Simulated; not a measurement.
The system is Mo2N.

```xyz
6
Lattice="-2.1000 2.1000 4.0000 2.1000 -2.1000 4.0000 2.1000 2.1000 -4.0000" Properties=species:S:1:pos:R:3 pbc="T T T"
Mo    0.0000    0.0000    5.9360
Mo    2.1000    0.0000    3.9360
Mo    2.1000    0.0000    0.0640
Mo    0.0000    0.0000    2.0640
N     0.0000    2.1000    2.0000
N     0.0000    0.0000    0.0000
```

Base run:

- Program: an electronic-structure code
- Functional: r2SCAN
- Potentials or basis: built-in PAW
- Cutoff: 500 eV (not typed: the program's choice for these potentials)
- k mesh: 9 × 9 × 9
- Occupations: fermi-dirac, width 0.05 eV
- Spin: no spin polarisation
- Hubbard terms: Mo d U = 4 eV

Its results: band gap on the k mesh none (metal or under the smearing width); pressure 8.9 GPa; largest force 0.917 eV/Å.

Question: The run is repeated on the same cell with these changes: hubbard terms from Mo d U = 4 eV to Mo d U = 1 eV. What comes out?

Answer: Band gap on the k mesh none (metal or under the smearing width); pressure 7.8 GPa; largest force 0.597 eV/Å.

Caveats: U without spin polarisation on a metal has little footing; the PAW data sets come from PBE, with cores solved anew for the run's functional, which leaves a small shift of forces and pressure.

Time and hardware: of two timed runs behind this (inputs of 6 atoms), the shorter took 55 s of wall time and the longer 57 s, on 2 threads of Arm Neoverse V1. Launch command: `dft run input.yaml --threads 2 --pin off --max-ram 5632MiB --backend cpu --events-out ev --progress --plain --runs-dir out`. The hosts were shared, so the times are rough. The program was a development build.
